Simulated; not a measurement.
Trial inputs on CdHg2

The reference input for the program (plane-wave DFT with PAW):

```yaml
crystal:
  lattice:
    - [-2.052865, 2.052865, 4.492229]
    - [2.052865, -2.052865, 4.492229]
    - [2.052865, 2.052865, -4.492229]
  atoms:
    - { symbol: Cd, position: [0.0, 0.0, 0.0] }
    - { symbol: Hg, position: [0.333281, 0.333281, 0.0] }
    - { symbol: Hg, position: [0.666719, 0.666719, 0.0] }
basis:
  ecutwfc: 420
kpoints:
  mp_grid: { grid: [6, 6, 6] }
hamiltonian:
  xc: pbe
scf:
  occupations: { method: gaussian, width: 0.1 }
output:
  forces: true
  stress: true
  eigenvalues: true
```

Command:

```bash
dft run input.yaml --threads 1 --pin off --max-ram 1331MiB --backend cpu --events-out ev --progress --plain --runs-dir out
```

The run converges in 6 SCF iterations on 30 irreducible k-points: pressure -0.09 GPa, largest force 0.019 eV/Å, no gap.

These settings were drawn at random to show what each does; none of the numbers is a converged property of the crystal. Each trial's input is given as a difference from the reference's; energies are extrapolated to zero smearing where there is one, and pressure is positive in compression. Charged cells sit in a uniform background, and their pressures hang on that convention.

**Question.** Trial 1:

```diff
 basis:
-  ecutwfc: 420
+  ecutwfc: "17 Ha"
```

How does this run end?

**Answer.** The run converges in 6 SCF iterations on 30 irreducible k-points: energy 1.22 meV per atom below the reference, pressure -0.09 GPa, largest force 0.019 eV/Å, no gap.

**Question.** Trial 2:

```diff
 crystal:
   atoms:
-    - { symbol: Hg, position: [0.666719, 0.666719, 0.0] }
+    - { symbol: Hg, position: [0.666719, 0.666719, 0.0], spin: -0.1 }
 basis:
-  ecutwfc: 420
+  ecutwfc: "16 Ry"
 kpoints:
-  mp_grid: { grid: [6, 6, 6] }
+  mp_grid: { grid: [2, 2, 2], shift: [0.88, 0.8, 0.39] }
 scf:
-  occupations: { method: gaussian, width: 0.1 }
+  occupations: { method: fermi_dirac, width: "600 K" }
+  lower_state_search: "off"
 output:
+  populations: true
+magnetization:
+  spin_polarized: true
```

What happens?

**Answer.** The run converges in 11 SCF iterations on 8 irreducible k-points: energy 5.61 eV per atom above the reference, pressure 1.37 GPa (unreliable at so low a cutoff), largest force 0.271 eV/Å (unreliable too), no gap, cell moment 0.00 μB. It warns that the cutoff lies under the recommended one, 420 eV for these potentials; that the count of filled bands differs between k-points; that the starting moments were lost; that the state wasn't tested for a lower one; that the mesh lowers the symmetry.

**Question.** Trial 3:

```diff
 crystal:
   atoms:
-    - { symbol: Hg, position: [0.666719, 0.666719, 0.0] }
+    - { symbol: Hg, position: [0.666719, 0.666719, 0.0], spin: 3.0 }
 basis:
-  ecutwfc: 420
+  ecutwfc: "12 Ha"
 kpoints:
-  mp_grid: { grid: [6, 6, 6] }
+  mp_grid: { grid: [4, 4, 4] }
 scf:
-  occupations: { method: gaussian, width: 0.1 }
+  occupations: { method: methfessel_paxton }
+  lower_state_search: "off"
+  convergence: { dr2_threshold: "1e-4 eV" }
 output:
+  populations: true
+magnetization:
+  spin_polarized: true
```

What happens?

**Answer.** The run converges in 14 SCF iterations on 13 irreducible k-points: energy 0.10 meV per atom above the reference, pressure -0.72 GPa, largest force 0.156 eV/Å, no gap, cell moment 0.00 μB. It warns that the cutoff lies under the recommended one, 420 eV for these potentials; that the SCF threshold is loose for the forces; that the starting moments were lost; that the state wasn't tested for a lower one; that the SCF threshold is loose for the stress.

**Question.** Trial 4 (strained):

```diff
 crystal:
   lattice:
-    - [-2.052865, 2.052865, 4.492229]
-    - [2.052865, -2.052865, 4.492229]
-    - [2.052865, 2.052865, -4.492229]
+    - [-2.0281596647, 2.5485080955, 4.2246766318]
+    - [2.0931256832, -2.2067678299, 4.0981959549]
+    - [1.8603484422, 2.0389566075, -4.0685076942]
 basis:
+  ecutrho_ratio: 3
 kpoints:
-  mp_grid: { grid: [6, 6, 6] }
+  mp_grid: { kspacing: 0.57 }
 scf:
-  occupations: { method: gaussian, width: 0.1 }
+  occupations: { method: cold }
+  n_extra_bands: 20
+  max_iter: 30
+  convergence: { dr2_threshold: "1e-11 eV" }
```

What does the program give?

**Answer.** The run converges in 11 SCF iterations on 26 irreducible k-points: energy 26.4 meV per atom above the reference, pressure 2.33 GPa, largest force 0.053 eV/Å, no gap. It warns that the density cutoff lies under the recommended one.

**Question.** Trial 5:

```diff
 basis:
-  ecutwfc: 420
+  ecutwfc: 400
 hamiltonian:
-  xc: pbe
+  xc: rpbe
 scf:
+  max_iter: 60
```

How does this run end?

**Answer.** The run converges in 6 SCF iterations on 30 irreducible k-points: pressure 2.28 GPa, largest force 0.015 eV/Å, no gap. It warns that the cutoff lies under the recommended one, 420 eV for these potentials. Forces of RPBE on these PAW sets can be off by 10 %.

**Question.** Trial 6:

```diff
 basis:
-  ecutwfc: 420
+  ecutwfc: 650
 kpoints:
-  mp_grid: { grid: [6, 6, 6] }
+  mp_grid: { grid: [2, 2, 2] }
 scf:
-  occupations: { method: gaussian, width: 0.1 }
+  occupations: { method: tetrahedron }
+  mixing:
+    algorithm: anderson
+    preconditioner: local_kerker
+    globalisation: backtrack
+  max_iter: 77
```

What happens?

**Answer.** The run converges in 6 SCF iterations on 4 irreducible k-points: energy 59.3 meV per atom above the reference, pressure -1.75 GPa, largest force 0.034 eV/Å, no gap. It warns that the printed bands weren't solved further after the SCF; that forces and stress under tetrahedra may miss the energy's slope.

**Question.** Trial 7:

```diff
+total_charge: -0.5
 hamiltonian:
-  xc: pbe
+  xc: pw92
+  dispersion: none
```

What does the program give?

**Answer.** The run converges in 7 SCF iterations on 30 irreducible k-points: pressure -4.38 GPa (with the neutralising background of the charged cell), largest force 0.015 eV/Å, no gap.

**Question.** Trial 8:

```diff
 hamiltonian:
-  xc: pbe
+  xc: lda
 scf:
-  occupations: { method: gaussian, width: 0.1 }
+  occupations: { method: gaussian, width: 0.22 }
+  max_iter: 30
+  convergence: { dr2_threshold: "1e-8 eV" }
```

How does this run end?

**Answer.** The run converges in 8 SCF iterations on 30 irreducible k-points: pressure -6.09 GPa, largest force 0.016 eV/Å, no gap. It warns that the SCF threshold is loose for the stress.

Wall time of the runs with 3 atoms in the input: PBE single point (6 runs), 3.3 to 17 s each; LDA single point (2 runs), 7.5 to 7.6 s each; RPBE single point, 7.8 s. They ran on one thread (processor not recorded). This isn't a like-for-like benchmark. The program was a development build.
